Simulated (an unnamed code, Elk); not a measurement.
# Convergence of LiPd

```
CELL_PARAMETERS angstrom
2.76700 0.00000 0.00000
-1.38350 2.39629 0.00000
0.00000 0.00000 4.14900
ATOMIC_POSITIONS crystal
Li 0.66667 0.33333 0.00000
Pd 0.00000 0.00000 0.50000
```

Atom numbers follow the list: Li1, Pd2.

The cell is COD entry 1540314, as deposited and not checked against the literature; nothing was relaxed.

Spin polarisation is left out, and whether a magnetic state lies lower isn't shown here.

Sphere radii of the base run: Li 1.67, Pd 2.41 bohr.

Level of theory: DFT, PBE, all-electron APW+lo, Dirac cores, scalar-relativistic bands in Elk 11.2.3 with local patches.

Settings: a Γ-centred 12×12×7 k mesh, Fermi–Dirac smearing of 0.0816 eV, R·Kmax = 8 on the mean sphere radius, lmax = 10, no spin polarisation; the unnamed code's LAPW agrees with Elk's plain run of this crystal in finding no gap (where the two part, Elk's levels and gaps are left out). One setting is then changed at a time.

```
        k mesh  free energy less the base's (meV/atom)  Vzz Pd2 (10²¹ V/m²)  charge in the sphere of Li1 (e)  loops  basis size at Γ
12×12×7 (base)                                     0.0                 9.72                            2.130     20              210
         3×3×2                                       ?                 9.78                            2.128     22              210
         6×6×4                                   -25.4                    ?                            2.130     22              210
         9×9×5                                   -10.8                10.42                            2.130     20              210
      17×17×10                                    -1.2                10.27                            2.130     20              210
```

(1) What belongs in the row "6×6×4", column "Vzz Pd2 (10²¹ V/m²)"?

(2) What belongs in the row "3×3×2", column "free energy less the base's (meV/atom)"?

Results:

(1) 9.03.

(2) 358.

Wall times with 2 atoms in the input: unnamed code, 89 s, on one thread of Arm Neoverse N1 or Arm Neoverse V2 (where recorded). Some hosts were shared, so the times are rough. The unnamed code was a development build.
